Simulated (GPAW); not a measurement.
Set up this calculation in GPAW 26.7.0, as an ASE script.

- Task: relaxation of cell and atoms
- Functional: TASK
- Potentials or basis: GPAW PAW data sets (gpaw-data 1.2.1)
- Cutoff: 800 eV
- Basis: pw
- k mesh: 7 × 7 × 4
- Occupations: fermi-dirac, width 0.05 eV
- Spin: no spin polarisation
- Maxiter: 150
- Optimizer: FIRE
- Fmax: 0.01 eV/Å
- Max steps: 40
- Convergence: density=1e-06 energy=1e-06 eigenstates=1e-10

The structure of GaN lies in GaN.cif:

```cif
data_GaN
_cell_length_a 3.18000000
_cell_length_b 3.18000000
_cell_length_c 5.16600000
_cell_angle_alpha 90.00000000
_cell_angle_beta 90.00000000
_cell_angle_gamma 120.00000000
_space_group_name_H-M_alt 'P6_3mc'
_space_group_name_Hall 'P 6c -2c'
_space_group_IT_number 186
loop_
_space_group_symop_operation_xyz
'x,y,z'
'x-y,x,z+1/2'
'-y,x-y,z'
'-x,-y,z+1/2'
'-x+y,-x,z'
'y,-x+y,z+1/2'
'y,x,z+1/2'
'x,x-y,z'
'x-y,-y,z+1/2'
'-y,-x,z'
'-x,-x+y,z+1/2'
'-x+y,y,z'
loop_
_atom_site_label
_atom_site_type_symbol
_atom_site_symmetry_multiplicity
_atom_site_Wyckoff_symbol
_atom_site_fract_x
_atom_site_fract_y
_atom_site_fract_z
_atom_site_occupancy
Ga1 Ga 2 b 0.6666666667 0.3333333333 0.5000000000 1
N1 N 2 b 0.6666666667 0.3333333333 0.8750000000 1
```

These files were run (other wordings do the same):

run.py

```python
from ase.filters import FrechetCellFilter
from ase.io import read, write
from ase.optimize import FIRE
from gpaw import GPAW, PW

atoms = read('GaN.cif')

calc = GPAW(mode=PW(800),
            xc='MGGA_X_TASK+LDA_C_PW',
            kpts={'size': (7, 7, 4), 'gamma': True},
            occupations={'name': 'fermi-dirac', 'width': 0.05},
            nbands=18,
            convergence={'density': 1e-06, 'energy': 1e-06, 'eigenstates': 1e-10},
            maxiter=150,
            txt='gpaw.txt')
atoms.calc = calc
opt = FIRE(FrechetCellFilter(atoms), trajectory='relax.traj', logfile='-')
done = opt.run(fmax=0.01, steps=40)
calc.write('gs.gpw')
write('result.traj', atoms)
print('Converged:', done)
print('Cell:', atoms.cell.cellpar().round(4))
print('Volume:', round(atoms.get_volume(), 4))
print(atoms.get_scaled_positions().round(5))
```

Potentials or basis: GPAW PAW data sets (gpaw-data 1.2.1), pw.

Run with:

```console
$ OMP_NUM_THREADS=1 python run.py
```

Results of the run:

* Relaxed volume: 12.01 Å³/atom
* Relaxed cell: a = 3.244 Å, b = 3.244 Å, c = 5.271 Å, α = 90.00°, β = 90.00°, γ = 120.00°
* Space group after relaxing (to 0.05 Å): P6_3mc (No. 186)
* Energy gained by relaxing: 30.9 meV/atom
* Ionic steps: 23
* Pressure after relaxing: 0.1 GPa
* Band gap on the k mesh: 2.75 eV, direct

Caveat: the data sets keep Ga 3d, Li 1s and Be 1s frozen, and some such compounds lay over 1.5 % in volume off other programs; the real-space grid changes only in steps as the cell moves; the PAW data sets were made with another functional, which shifts forces and pressure a little.

It took 30 min on 1 thread of Intel(R) Xeon(R) Platinum 8488C (Sapphire Rapids) (shared host), peak memory 0.84 GiB.
